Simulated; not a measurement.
# KNi2S2

**What was measured.** A cell as deposited of tetragonal KNi2S2 (space group I4/mmm), temperature not stated, from the Crystallography Open Database (1989), has a, c = 3.791, 12.829 Å and 18.44 Å³/atom.

The computed numbers are results of PBE, scalar-relativistic (collinear spin) in a plane-wave PAW code at 420 eV, 10×10×10 k-mesh, Gaussian smearing of 0.05 eV. The datasets are the program's generated set soft_2.

```xyz
5
Lattice="-1.9123 1.9123 6.3081 1.9123 -1.9123 6.3081 1.9123 1.9123 -6.3081" Properties=species:S:1:pos:R:3 pbc="T T T"
K     0.0000    0.0000    0.0000
Ni    0.0000    1.9123    3.1541
Ni    1.9123    0.0000    3.1541
S     0.0000    0.0000    4.3616
S     0.0000    0.0000    8.2547
```

The chain of runs began from a cell as deposited in COD, expanded in volume.

Magnetic state: ferromagnetic, site spin moments Ni 0.40; S 0.08 μB.

The cell above was scaled in volume, and shape and atoms were relaxed at each volume within its symmetry. Energies are counted from the cell above.

The cell is relaxed to zero pressure at this level.

| V (Å³/atom) | ΔE (meV/atom) | P (GPa) | largest moment (μB) |
| --- | --- | --- | --- |
| 17.44 | 7.1 | 2.4 | 0.14 |
| 17.72 | 3.6 | 1.6 | 0.21 |
| 18.08 | 0.9 | 0.8 | 0.31 |
| 18.45 | 0.0 | 0.0 | 0.41 |
| 18.82 | 0.8 | -0.7 | 0.46 |
| 19.19 | 3.1 | -1.4 | 0.49 |
| 19.75 | 9.3 | -2.2 | 0.55 |
| 20.30 | 17.9 | -2.8 | 0.60 |

What do the points give for the equilibrium volume, the bulk modulus and its pressure derivative (third-order Birch–Murnaghan)?

V0 = 18.45 Å³/atom, B0 = 37 GPa, B0′ isn't fixed: the energies give 4.4, and a fit of the pressures differs by over 0.35.

B0·V0 = 37.1 GPa × 18.45 Å³ = 4.27 eV/atom sets the scale: near the minimum ΔE ≈ ½ B0 V0 x², with x = V/V0 − 1, and a pressure of 0.4 GPa squeezes the volume by about 1 %. At the ends of the curve: x = −5.5 % predicts 6.4 meV/atom and the run gives 7.1; x = +10.0 % predicts 21.4 meV/atom and the run gives 17.9. Compression costs more and expansion less than the parabola says, since the crystal stiffens as it shrinks; B0′ measures that.

The moment grows with the volume: wider spacing narrows the bands, and exchange then polarises them more fully.

**Comparison.** The computed cell (3.825, 12.616 Å, 18.45 Å³/atom) differs from the database's by +0.1 % in volume, about +0.0 % in length. The axes miss by +0.9 %, −1.7 %, so errors cancel in the volume. 

The moments change along the equation of state, so B0 holds a magnetic softening and is less sure. The run wasn't fully tested for a lower electronic state. Site moments are of spin, integrated over atomic spheres. The run is a metal.

Cost: 8 of the runs behind this (inputs of 5 atoms) took 45 to 68 s of wall time each (median 48 s), on 4 threads of Arm Neoverse V2. Launch command: `dft run input.yaml --threads 4 --pin off --max-ram 7168MiB --backend cpu --events-out ev --progress --plain --runs-dir out`. The hosts were shared, and the program was a development build.
